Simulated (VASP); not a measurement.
CdH2O2:

```xyz
5
Lattice="3.5155 0.0000 0.0000 -1.7578 3.0445 0.0000 0.0000 0.0000 4.6430" Properties=species:S:1:pos:R:3 pbc="T T T"
Cd    0.0158   -0.0108   -0.0179
O     0.0198    2.0513    1.1049
O     1.7764    1.0416    3.5396
H    -0.0002    2.0294    2.0757
H     1.7406    1.0164    2.5820
```

The cell comes from a database or a generator and needn't be the stable form of this composition.

The cell isn't the ideal one: atoms moved at random, drawn with an rms of 0.02 Å.

| Item | Value |
| --- | --- |
| Program | VASP 6.6.1 |
| Task | relaxation of the atoms |
| Functional | PBE |
| Potentials or basis | VASP PAW PBE potentials, release 64 (Cd, O, H) |
| Cutoff | 520 eV |
| k mesh | 9 × 9 × 6 |
| Occupations | tetrahedron |
| Spin | no spin polarisation |

At the start: pressure 5.2 GPa; volume 9.94 Å³/atom.

**Question.** Where does the relaxation end?

**Answer.** Over 42 steps the energy falls by 3.7 meV/atom; space group P-3m1 (No. 164, to 0.05 Å).

The path:
| step | energy change (eV) | largest force (eV/Å) | pressure (GPa) |
| --- | --- | --- | --- |
| 1 | 0.0000 | 0.8612 | 5.21 |
| 3 | -0.0059 | 0.2894 | 4.46 |
| 5 | -0.0167 | 0.1302 | 3.40 |
| 7 | -0.0107 | 0.6905 | 2.74 |
| 9 | -0.0179 | 0.0764 | 3.04 |
| 11 | -0.0183 | 0.0394 | 3.10 |
| 13 | -0.0183 | 0.0351 | 3.08 |
| 15 | -0.0184 | 0.0341 | 3.09 |
| 17 | -0.0184 | 0.0217 | 3.15 |
| 19 | -0.0184 | 0.0341 | 3.15 |
| 21 | -0.0184 | 0.0433 | 3.16 |
| 23 | -0.0185 | 0.0243 | 3.13 |
| 25 | -0.0185 | 0.0241 | 3.14 |
| 27 | -0.0185 | 0.0243 | 3.14 |
| 29 | -0.0185 | 0.0350 | 3.16 |
| 31 | -0.0185 | 0.0265 | 3.15 |
| 33 | -0.0185 | 0.0256 | 3.14 |
| 35 | -0.0185 | 0.0230 | 3.13 |
| 37 | -0.0185 | 0.0371 | 3.06 |
| 39 | -0.0185 | 0.0193 | 3.04 |
| 41 | -0.0185 | 0.0139 | 3.06 |
| 42 | -0.0185 | 0.0132 | 3.07 |

Final structure:
```
CELL_PARAMETERS angstrom
3.51553 0.00000 0.00000
-1.75776 3.04453 0.00000
0.00000 0.00000 4.64298
ATOMIC_POSITIONS crystal
Cd 0.00271 0.99645 0.99615
O 0.33635 0.66396 0.23871
O 0.66950 0.33006 0.75316
H 0.33476 0.66415 0.44880
H 0.66853 0.33119 0.54308
```

Run time: the PBE relaxation behind this (5 atoms in its input) took 34 min (wall time) on one MPI rank of Intel Xeon Platinum 8259CL (Skylake/Cascade Lake). The command was `mpirun -np 1 vasp_std > vasp.out`. The host was shared with other jobs.
